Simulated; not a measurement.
**TaF3: other elements on the same sites**

Aim: put other elements on the sites of TaF3 (Ta → Mo), relax each crystal within the symmetry of the start, and see how size, gap and stability follow.

Program: an electronic-structure code. Level of theory: DFT PBEsol, scalar-relativistic, plane waves, PAW. These are calculated values, not measurements.

5 further runs of the same task are left out: 5 set aside as unsound or not needed. Runs told in other sessions of the task aren't counted.

**1. The structure to begin with**

Symmetry: Pm-3m, No. 221, cubic system. Conventional cell: a = 4.076 Å, b = 4.076 Å, c = 4.076 Å, α = 90.00°, β = 90.00°, γ = 90.00°. Around Ta (site symmetry m-3m) lie 6 F at 2.04 Å. F (site symmetry 4/mmm) is surrounded by 2 Ta at 2.04 Å.

Structure file:

```
CELL_PARAMETERS angstrom
4.07551 0.00000 0.00000
0.00000 4.07551 0.00000
0.00000 0.00000 4.07551
ATOMIC_POSITIONS crystal
Ta 0.00000 0.00000 0.00000
F 0.50000 0.00000 0.00000
F 0.00000 0.50000 0.00000
F 0.00000 0.00000 0.50000
```

It is the result of an earlier relaxation at this level (volume 16.92 Å³/atom; gap on the mesh: none (metal)).

**2. The substitution Ta → Mo**

The start of MoF3: fractional positions of relaxed TaF3, cell scaled by 0.971, a guess from tabulated radii. Atoms that may carry a moment start with parallel spins.

**3. Quick check of gap, pressure and forces (MoF3)**

Contents of input.yaml:

```yaml
crystal:
  lattice:
    - [3.9567867501, 0.0, 0.0]
    - [0.0, 3.9567867501, 0.0]
    - [0.0, 0.0, 3.9567867501]
  atoms:
    - { symbol: Mo, position: [0.0, 0.0, 0.0], spin: 1.0 }
    - { symbol: F, position: [0.5, 0.0, 0.0] }
    - { symbol: F, position: [0.0, 0.5, 0.0] }
    - { symbol: F, position: [0.0, 0.0, 0.5] }
basis:
  ecutwfc: 420
kpoints:
  mp_grid: { grid: [4, 4, 4] }
hamiltonian:
  xc: pbesol
scf:
  occupations: { method: gaussian, width: 0.1 }
  lower_state_search: "off"
output:
  forces: true
  stress: true
  eigenvalues: true
  populations: true
magnetization:
  spin_polarized: true
```

The run is started by

```
dft run input.yaml --threads 1 --pin off --max-ram 2560MiB --backend cpu --events-out ev --progress --plain --runs-dir out
```

Log, cut to the lines that bear on the results:

```text
Warning: RAYON_NUM_THREADS=1 ignored (pool sized by the plan → 1); use --threads N
[...]
Pseudopotentials: kind: paw
Pseudopotential: Mo, paw, valence charge 14, recommended cutoff 420 eV (normal), Mo.paw
Pseudopotential: F, paw, valence charge 7, recommended cutoff 420 eV (normal), F.paw
Functional definition: PBEsol
[...]
Crystal: 4 atoms, lattice volume = 61.948 Å³
Basis set: ecut = 420 eV, 1213 PW (Γ), exchange–correlation on 54×54×54 points (8 copies of the dense FFT grid, shifted against one another)
Bands: 22, of which v1, the nominal top of the filled ones, is band 18 counted from 1 (17 counted from 0)
Symmetry: 48 space group operations
Space group: Pm-3m (ITA 221), of the structure as read, at distance tolerance 4.0e-5 Å
Magnetic group: BNS 221.92 (UNI 1594), of the structure as read, at distance tolerance 4.0e-5 Å
k-points: 10 of 64
[...]
Starting moments: Σ|m| = 1 μB on 1 of 4 sites
[...]
SCF iter   1: F=—  HF=-7299.086485 eV  |F-HF|=—  |Δ(HF+E_count)|=         —  Δρ=4.53e-2 (↑4.13e-2 ↓4.53e-2)  dr2=3.15e0  dr2_m=1.02e-1  M=1.115 μB ∫|m|=1.124 μB  β_m=0.30  ethr=3.10e-3  ⟨swp⟩=5.8  Hψ=1959  notcnv=0
[...]
spin=Collinear: Resta preconditioning applied to the charge; magnetization (m = ρ↑ − ρ↓) channel mixes plain (no charge-response kernel on spin).
[...]
spin-set hold released at iteration 7 (site moments contracting): the magnetisation degrees of freedom join the quasi-Newton model from the next iteration; the mixer history was flushed
[...]
SCF iter  13: F=-7298.463811 eV  HF=-7298.463811 eV  |F-HF|=2.56e-10  |Δ(HF+E_count)|=   5.52e-8  Δρ=7.42e-7 (↑5.64e-7 ↓7.42e-7)  dr2=5.45e-10  dr2_m=6.52e-11  M=1.136 μB ∫|m|=1.145 μB  ethr=8.23e-11  ⟨swp⟩=2.7  Hψ=1500  notcnv=0
[...]
SCF converged after 13 iterations
Magnetization: 1.1360 μB (18.0680 up, 16.9320 down)
Absolute magnetization: 1.1463 μB (∫|ρ↑−ρ↓|, with the PAW one-centre terms)
Spin contamination: 0.0013 ħ² per cell (⟨S²⟩ above its minimum at these occupations)
Per-site moments (μB) at R_I (Å): [(0.5939227108797138, 0.8160872672081251), (0.03856810446456691, 0.8160872672081251), (0.03856810446456683, 0.8160872672081251), (0.03856810446456686, 0.8160872672081251)]
Free energy (F): -7298.463811 eV
[...]
E sigma→0 (E₀):  -7298.462761 eV
Entropy (-TS):   -0.002101 eV (-0.525 meV/atom)
Fermi energy:    7.293912 eV
[...]
--- Forces (eV/Å), atoms counted from 1 ---
  atom   1  Mo     0.00000000     0.00000000     0.00000000
  atom   2  F      0.00000000    -0.00000000     0.00000000
  atom   3  F      0.00000000     0.00000000     0.00000000
  atom   4  F      0.00000000    -0.00000000     0.00000000
[...]
--- Stress (GPa, compression-positive) ---
        5.438499      -0.000000       0.000000
        0.000000       5.438499       0.000000
        0.000000       0.000000       5.438499
  P = ⅓ Tr σ = 5.4385 GPa (54.385 kbar)
--- Band table (eV; the first three rows and the last of 20) ---
[... band rows left out ...]
[...]
--- Löwdin populations: 4 sites ---
  site symbol       q [e]    m [muB]
     0     Mo     12.7266     0.9941
     1      F      7.3874     0.0394
     2      F      7.3874     0.0394
     3      F      7.3874     0.0394
  spilling = 0.003179 (of n_electrons = 35.000000)
```

Run time: 1.5 s. Hardware: 1 thread of Intel Xeon 6975P-C (Granite Rapids), shared host; peak memory 0.35 GiB.

By site:

```tsv
atom	moment in the atom's sphere (μB)	Löwdin electrons
Mo1	0.59	12.73
F2	0.04	7.39
F3	0.04	7.39
F4	0.04	7.39
```

From the probe: pressure 5.4 GPa, largest force 0.00 eV/Å, gap on this mesh none (metal). The gap decides the next run's mesh: 10×10×10 points.

**4. Relaxing cell and atoms (MoF3)**

Contents of input.yaml:

```yaml
crystal:
  lattice:
    - [3.9567867501, 0.0, 0.0]
    - [0.0, 3.9567867501, 0.0]
    - [0.0, 0.0, 3.9567867501]
  atoms:
    - { symbol: Mo, position: [0.0, 0.0, 0.0], spin: 0.65 }
    - { symbol: F, position: [0.5, 0.0, 0.0] }
    - { symbol: F, position: [0.0, 0.5, 0.0] }
    - { symbol: F, position: [0.0, 0.0, 0.5] }
basis:
  ecutwfc: 420
kpoints:
  mp_grid: { grid: [10, 10, 10] }
hamiltonian:
  xc: pbesol
scf:
  occupations: { method: gaussian, width: 0.1 }
output:
  forces: true
  stress: true
  eigenvalues: true
  populations: true
magnetization:
  spin_polarized: true
relax:
  adjacent_minimum: "off"
  f_tol: 0.01
  max_steps: 60
  cell: { stress_tol: 0.1 }
```

The run is started by

```
dft run input.yaml --threads 1 --pin off --max-ram 2560MiB --backend cpu --events-out ev --progress --plain --runs-dir out
```

Log:

```text
Warning: RAYON_NUM_THREADS=1 ignored (pool sized by the plan → 1); use --threads N
Engine: dft, x86_64-unknown-linux-gnu
[... 4 set-up lines as earlier in the session ...]
  exchange = pbesol_x
  correlation = pbesol_c
Crystal: 4 atoms, lattice volume = 61.948 Å³
Basis set: ecut = 420 eV, 1213 PW (Γ), exchange–correlation on 54×54×54 points (8 copies of the dense FFT grid, shifted against one another)
Bands: 22, of which v1, the nominal top of the filled ones, is band 18 counted from 1 (17 counted from 0)
[... 2 set-up lines as earlier in the session ...]
Magnetic group: BNS 221.92 (UNI 1594), of the structure as read, at distance tolerance 4.0e-5 Å
k-points: 56 of 1000
Non-local potential: Mo, projectors of the file, l = 0: 3, l = 1: 2, l = 2: 2, l = 3: 1
Non-local potential: F, projectors of the file, l = 0: 2, l = 1: 2, l = 2: 1
PAW form: soft (Blöchl's): semilocal exchange-correlation on the pseudo side does not see the compensation charge
PAW frozen core: Mo, regenerated for the run's functional, and the local potential with it (the file was generated under x = pbe(κ = 0.804, μ = 0.2195149727645171), c = pbe(β = 0.06672455060314922))
PAW frozen core: F, regenerated for the run's functional, and the local potential with it (the file was generated under x = pbe(κ = 0.804, μ = 0.2195149727645171), c = pbe(β = 0.06672455060314922))
PAW one-centre angular grid: Mo, 590 points (default); XC on 64 Gauss nodes
PAW one-centre angular grid: F, 110 points (default); XC on 64 Gauss nodes
Initial density: superposition of atomic densities (chi_scale 0.1, normalization cell, long waves kept (reshape's long-wave potential 0.02 eV rms))
Starting moments: Σ|m| = 0.65 μB on 1 of 4 sites
Initial wavefunctions: pseudopotential atomic-orbital guess
Functional: x = pbesol(κ = 0.804, μ = 0.12345679012345678), c = pbesol(β = 0.046)
SCF iter   1: F=—  HF=-7299.079224 eV  |F-HF|=—  |Δ(HF+E_count)|=         —  Δρ=4.30e-2 (↑4.30e-2 ↓3.79e-2)  dr2=2.87e0  dr2_m=2.69e-2  M=0.707 μB ∫|m|=0.711 μB  β_m=0.30  ethr=3.10e-3  ⟨swp⟩=6.0  Hψ=11040  notcnv=0
Mixer restart at iter 1: flushing history
preconditioner: auto → none  [metal: Δε(μ)=0.005 eV  Ē_g=12.826 eV  σ=0.100 eV  W_gap=0.03  n_scr=18 (ndim 8)  ℏωp=24.5 eV  f_vac=0.228  D(μ)=2.86/eV (n_scr^D=26)  sad-step TF]
SCF iter   2: F=—  HF=-7298.597833 eV  |F-HF|=—  |Δ(HF+E_count)|=   4.81e-1  Δρ=2.58e-2 (↑2.58e-2 ↓1.92e-2)  dr2=9.68e-1  dr2_m=1.68e-2  M=0.741 μB ∫|m|=0.744 μB  β_m=0.46  ethr=3.10e-3  ⟨swp⟩=2.2  Hψ=4223  notcnv=0  defer=11
SCF iter   3: F=—  HF=-7298.378810 eV  |F-HF|=—  |Δ(HF+E_count)|=   2.19e-1  Δρ=7.13e-3 (↑7.13e-3 ↓4.52e-3)  dr2=3.64e-2  dr2_m=4.54e-3  M=0.809 μB ∫|m|=0.812 μB  β_m=0.53  ethr=2.77e-3  ⟨swp⟩=2.3  Hψ=4334  notcnv=0  defer=21
SCF iter   4: F=—  HF=-7298.645792 eV  |F-HF|=—  |Δ(HF+E_count)|=         —  Δρ=2.47e-2 (↑2.47e-2 ↓2.34e-2)  dr2=5.56e-3  dr2_m=3.26e-1  M=1.829 μB ∫|m|=1.835 μB  β_m=1.00  ethr=1.04e-4  ⟨swp⟩=2.3  Hψ=4617  notcnv=0  defer=21
Mixer restart at iter 4: flushing history
SCF iter   5: F=—  HF=-7298.558944 eV  |F-HF|=—  |Δ(HF+E_count)|=   8.68e-2  Δρ=1.08e-2 (↑9.97e-3 ↓1.08e-2)  dr2=2.94e-3  dr2_m=6.09e-2  M=2.260 μB ∫|m|=2.273 μB  β_m=0.53  ethr=1.43e-4  ⟨swp⟩=2.0  Hψ=4904  notcnv=0  defer=24
SCF iter   6: F=—  HF=-7298.565023 eV  |F-HF|=—  |Δ(HF+E_count)|=   6.08e-3  Δρ=8.21e-3 (↑8.21e-3 ↓7.99e-3)  dr2=5.52e-4  dr2_m=3.70e-2  M=2.393 μB ∫|m|=2.409 μB  β_m=0.48  ethr=8.41e-6  ⟨swp⟩=2.1  Hψ=4871  notcnv=0  defer=24
SCF iter   7: F=—  HF=-7298.564462 eV  |F-HF|=—  |Δ(HF+E_count)|=   5.61e-4  Δρ=1.69e-3 (↑1.19e-3 ↓1.69e-3)  dr2=4.25e-3  dr2_m=2.74e-4  M=2.515 μB ∫|m|=2.535 μB  β_m=0.55  ethr=1.58e-6  ⟨swp⟩=3.4  Hψ=5789  notcnv=0  defer=28
SCF iter   8: F=—  HF=-7298.563423 eV  |F-HF|=—  |Δ(HF+E_count)|=   1.04e-3  Δρ=1.52e-3 (↑1.52e-3 ↓1.51e-3)  dr2=2.99e-4  dr2_m=1.21e-3  M=2.555 μB ∫|m|=2.577 μB  β_m=0.46  ethr=1.58e-6  ⟨swp⟩=2.5  Hψ=4908  notcnv=0  defer=33
SCF iter   9: F=—  HF=-7298.563248 eV  |F-HF|=—  |Δ(HF+E_count)|=   1.75e-4  Δρ=4.97e-4 (↑4.97e-4 ↓4.70e-4)  dr2=1.28e-5  dr2_m=1.28e-4  M=2.535 μB ∫|m|=2.556 μB  β_m=0.73  ethr=8.53e-7  ⟨swp⟩=2.0  Hψ=4684  notcnv=0  defer=31
SCF iter  10: F=—  HF=-7298.563224 eV  |F-HF|=—  |Δ(HF+E_count)|=   2.42e-5  Δρ=1.30e-4 (↑1.27e-4 ↓1.30e-4)  dr2=1.85e-7  dr2_m=9.31e-6  M=2.526 μB ∫|m|=2.547 μB  β_m=0.78  ethr=3.67e-8  ⟨swp⟩=2.0  Hψ=4484  notcnv=0  defer=29
SCF iter  11: F=—  HF=-7298.562798 eV  |F-HF|=—  |Δ(HF+E_count)|=   4.26e-4  Δρ=3.45e-5 (↑3.45e-5 ↓2.84e-5)  dr2=2.94e-7  dr2_m=3.49e-7  M=2.528 μB ∫|m|=2.549 μB  β_m=0.89  ethr=5.28e-10  ⟨swp⟩=3.0  Hψ=5921  notcnv=0  defer=30
SCF iter  12: F=—  HF=-7298.562798 eV  |F-HF|=—  |Δ(HF+E_count)|=   1.71e-7  Δρ=8.92e-6 (↑8.92e-6 ↓5.95e-6)  dr2=3.62e-8  dr2_m=1.15e-8  M=2.529 μB ∫|m|=2.550 μB  β_m=0.95  ethr=5.28e-10  ⟨swp⟩=2.0  Hψ=4362  notcnv=0  defer=31
SCF iter  13: F=-7298.562798 eV  HF=-7298.562798 eV  |F-HF|=3.28e-10  |Δ(HF+E_count)|=   1.07e-8  Δρ=1.36e-6 (↑1.36e-6 ↓8.19e-7)  dr2=1.08e-9  dr2_m=1.04e-10  M=2.529 μB ∫|m|=2.550 μB  ethr=1.04e-10  ⟨swp⟩=2.9  Hψ=7989  notcnv=0
SCF 1 converged in 13 iterations: F = -7298.562798 eV  dr2 = 1.08e-9
relax step   1: F+E_penalty+E_count = -7298.56279813 eV  Δ(F+E_penalty+E_count) = +0.000e0 eV  max|allowed force component| = 9.721e-30 eV/Å  Δτ_max = 0.0000 Å  P = +9.792 GPa  Ω = 61.948 Å³  (13 SCF iters, dr2 threshold 1.00e-7 eV, accepted)
[... from here on, the SCF cycles and remarks between the steps are left out ...]
relax step   2: F+E_penalty+E_count = -7298.70503453 eV  Δ(F+E_penalty+E_count) = -1.422e-1 eV  max|allowed force component| = 2.395e-30 eV/Å  Δτ_max = 0.0000 Å  P = +3.375 GPa  Ω = 65.632 Å³  energy of the carried Pulay correction = -1.350e-2 eV  (7 SCF iters, dr2 threshold 4.00e-7 eV, accepted)
relax step   3: F+E_penalty+E_count = -7298.71496906 eV  Δ(F+E_penalty+E_count) = -9.935e-3 eV  max|allowed force component| = 4.070e-30 eV/Å  Δτ_max = 0.0000 Å  P = -0.684 GPa  Ω = 67.750 Å³  energy of the carried Pulay correction = -2.092e-2 eV  (7 SCF iters, dr2 threshold 4.00e-7 eV, accepted)
relax step   4: F+E_penalty+E_count = -7298.71703320 eV  Δ(F+E_penalty+E_count) = -2.064e-3 eV  max|allowed force component| = 3.155e-30 eV/Å  Δτ_max = 0.0000 Å  P = -0.012 GPa  Ω = 67.383 Å³  energy of the carried Pulay correction = -1.966e-2 eV  (6 SCF iters, dr2 threshold 4.00e-7 eV, accepted)
relax step   5: F+E_penalty+E_count = -7298.75129947 eV  Δ(F+E_penalty+E_count) = -3.427e-2 eV  max|allowed force component| = 3.583e-30 eV/Å  Δτ_max = 0.0000 Å  P = +0.933 GPa  Ω = 67.383 Å³  stress off target by 9.33e-1 GPa  SCF on the basis re-selected at this cell (its energy is not comparable with the rows above)  (8 SCF iters)
relax step   6: F+E_penalty+E_count = -7298.75107178 eV  Δ(F+E_penalty+E_count) = +2.277e-4 eV  max|allowed force component| = 8.834e-30 eV/Å  Δτ_max = 0.0000 Å  P = +0.102 GPa  Ω = 67.890 Å³  energy of the carried Pulay correction = -1.858e-3 eV  (7 SCF iters, dr2 threshold 4.00e-7 eV, accepted)
relax step   7: F+E_penalty+E_count = -7298.75085411 eV  Δ(F+E_penalty+E_count) = +2.177e-4 eV  max|allowed force component| = 1.639e-29 eV/Å  Δτ_max = 0.0000 Å  P = +0.001 GPa  Ω = 67.953 Å³  energy of the carried Pulay correction = -2.096e-3 eV  (5 SCF iters, dr2 threshold 2.60e-8 eV, accepted)
relax step   8: F+E_penalty+E_count = -7298.75312416 eV  Δ(F+E_penalty+E_count) = -2.270e-3 eV  max|allowed force component| = 5.686e-29 eV/Å  Δτ_max = 0.0000 Å  P = +0.021 GPa  Ω = 67.953 Å³  stress off target by 2.11e-2 GPa  SCF on the basis re-selected at this cell (its energy is not comparable with the rows above)  (7 SCF iters)
basis re-selected at this cell: Δ(F+E_penalty+E_count) = -2.270e-3 eV, ΔP = +0.020 GPa vs the last step (what re-selecting the basis moved, of the pressure what is left beyond the Pulay correction that the steps carried, after the strain that the cell walked since its last selection, with what the two solves' SCF thresholds leave and, on support functions, any second-order correction that the steps lacked; it is no measure of the basis error at this ecutwfc). This SCF's stress stands 2.11e-2 GPa from its target on what of the cell is left free (relax.cell.stress_tol is 1.00e-1 GPa) and its largest allowed force component is 5.69e-29 eV/Å (relax.f_tol is 1.00e-2 eV/Å): within both
SCF converged after 7 iterations
Magnetization: 2.9969 μB (18.9985 up, 16.0015 down)
Absolute magnetization: 3.0348 μB (∫|ρ↑−ρ↓|, with the PAW one-centre terms)
Spin contamination: 0.0042 ħ² per cell (⟨S²⟩ above its minimum at these occupations)
Per-site moments (μB) at R_I (Å): [(1.665418504793636, 0.841648110854326), (0.08639379782334658, 0.841648110854326), (0.08639379782334616, 0.841648110854326), (0.08639379782334641, 0.841648110854326)]
Free energy (F): -7298.753124 eV
Harris-Foulkes:  -7298.753124 eV  (|F-HF|=2.82e-10)
Internal energy: -7298.752574 eV  (E = F + TS)
E sigma→0 (E₀):  -7298.752849 eV
Entropy (-TS):   -0.000550 eV (-0.137 meV/atom)
Fermi energy:    5.957676 eV
--- Per-component energies (eV) ---
  E_band       = -420.133777
  E_kinetic    = 1055.603564
  E_local      = -3956.524283  (includes V_loc(G=0)·N_el)
  E_nonlocal   = 370.068362
  E_hartree    = 1490.861904
  E_xc         = -414.083955
  E_vxc        = -527.035236  (∫ρ·V_xc dr)
  E_paw        = -3726.276902  (= ΣΔE_a)
  E_vpaw       = -343.975936  (= ΣTr[D̂ρ^β])
  E_aug_tail   = 0.006245  (compensation charges beyond the density's cutoff)
  E_ewald      = -2118.744136
  E_core_change = 0.336627  (= ΣΔE_core)
  E_smearing   = -0.000550  (= −TS)
  E_closure    = 0.000000  (closes the sum)
  Σ components = -7298.753124   (vs F -7298.753124, Δ=0.00e0)
--- Forces (eV/Å), atoms counted from 1 ---
  atom   1  Mo     0.00000000     0.00000000    -0.00000000
  atom   2  F     -0.00000000     0.00000000     0.00000000
  atom   3  F     -0.00000000     0.00000000    -0.00000000
  atom   4  F      0.00000000     0.00000000     0.00000000
  max |Σ_I F_I| component: 5.86e-29 eV/Å
--- Stress (GPa, compression-positive) ---
        0.021109      -0.000000      -0.000000
       -0.000000       0.021109      -0.000000
        0.000000      -0.000000       0.021109
  P = ⅓ Tr σ = 0.0211 GPa (0.211 kbar)
--- Band table (eV; the first three rows and the last of 112) ---
  k-point 0 ↑: bands = ["-57.2619", "-31.4900", "-31.4900", "-31.4900", "-19.7459", "-19.5038", "-19.5038", "-1.6874", "-1.6874", "-1.6874", "-0.3816", "-0.3816", "-0.3816", "-0.3070", "-0.3070", "-0.3070", "3.6843", "3.6843", "3.6843", "6.1174", "6.1174", "7.8708"]
  k-point 1 ↑: bands = ["-57.2618", "-31.4997", "-31.4898", "-31.4898", "-19.7268", "-19.5034", "-19.4736", "-1.8776", "-1.6799", "-1.6799", "-0.4888", "-0.4396", "-0.4396", "-0.3349", "-0.3349", "-0.3168", "3.6871", "3.8194", "3.8194", "6.1198", "6.3874", "8.0203"]
  k-point 2 ↑: bands = ["-57.2615", "-31.5250", "-31.4893", "-31.4893", "-19.6938", "-19.5024", "-19.3757", "-2.3972", "-1.6573", "-1.6573", "-0.6691", "-0.6409", "-0.6409", "-0.3429", "-0.3429", "-0.3421", "3.6943", "4.1571", "4.1571", "6.1257", "6.9587", "8.4959"]
  k-point 55 ↓: bands = ["-55.5449", "-29.7559", "-29.7559", "-29.7559", "-18.8391", "-18.8391", "-18.8391", "-3.4164", "-3.4164", "-3.1524", "-1.7852", "-1.7852", "-1.7852", "0.4686", "0.4686", "0.4686", "8.0332", "8.0332", "8.0332", "11.1009", "11.1009", "12.5868"]
--- Relaxed structure (6 steps of the walk, 6 accepted, 2 SCFs on fresh bases) ---
  F+E_penalty+E_count = -7298.75312416 eV   max|allowed force component| = 5.686e-29 eV/Å   (the final SCF, on the basis selected at the relaxed cell)
  cell:  # Å, volume = 67.9532 Å³
    - [4.080718113233097, -2.0864241064195056e-33, 5.7777898331617076e-34]
    - [-1.2759285881565436e-33, 4.080718113233097, 2.4876595115001794e-34]
    - [5.135813185032629e-34, 2.4876595115001794e-34, 4.080718113233097]
  atoms:
    - { symbol: Mo, position: [-6.337772133155434e-38, 2.574719930629465e-38, -7.92221516939843e-39] }
    - { symbol: F, position: [0.49999999999999994, -1.8023039514968654e-37, 7.922215168251649e-39] }
    - { symbol: F, position: [6.337772135463019e-38, 0.49999999999999994, 7.92221516639675e-39] }
    - { symbol: F, position: [6.337772135599864e-38, -1.0100824343919154e-37, 0.49999999999999994] }
--- Löwdin populations: 4 sites ---
  site symbol       q [e]    m [muB]
     0     Mo     12.4750     2.6431
     1      F      7.4551     0.0920
     2      F      7.4551     0.0920
     3      F      7.4551     0.0920
  spilling = 0.004561 (of n_electrons = 35.000000)
```

Run time: 38 s. Hardware: 1 thread of Intel Xeon 6975P-C (Granite Rapids), shared host; peak memory 0.49 GiB.

The steps of the relaxation:

| step | energy from step 1 (eV/cell) | largest force component (eV/Å) | pressure (GPa) | volume (Å³) |
| --- | --- | --- | --- | --- |
| 1 | 0.0000 | 0.0000 | 9.79 | 61.95 |
| 2 | -0.1422 | 0.0000 | 3.38 | 65.63 |
| 3 | -0.1522 | 0.0000 | -0.68 | 67.75 |
| 4 | -0.1542 | 0.0000 | -0.01 | 67.38 |
| 5 | -0.1885 | 0.0000 | 0.93 | 67.38 |
| 6 | -0.1883 | 0.0000 | 0.10 | 67.89 |
| 7 | -0.1881 | 0.0000 | 0.00 | 67.95 |
| 8 | -0.1903 | 0.0000 | 0.02 | 67.95 |

Step 1 is the start. Steps 5, 8 each repeat the geometry before them on a plane-wave basis chosen anew, so the energy can jump there without any move.

|  | before | after | change |
| --- | --- | --- | --- |
| a (Å) | 3.957 | 4.081 | +3.1 % |
| b (Å) | 3.957 | 4.081 | +3.1 % |
| c (Å) | 3.957 | 4.081 | +3.1 % |
| volume (Å³/atom) | 15.49 | 16.99 | +9.7 % |
| shortest distance (Å) | 1.978 | 2.040 | +3.1 % |
| space group (0.01 Å) | Pm-3m | Pm-3m | same |

The run keeps the 48 symmetry operations of the start, so it could not have lowered the symmetry.

Per atom:

```tsv
atom	moment in the atom's sphere (μB)	Löwdin electrons
Mo1	1.67	12.47
F2	0.09	7.46
F3	0.09	7.46
F4	0.09	7.46
```

The Löwdin counts miss 0.16 of the 35 electrons, which the atomic orbitals do not span, so they are no charges.

[end of part 1 of 2]
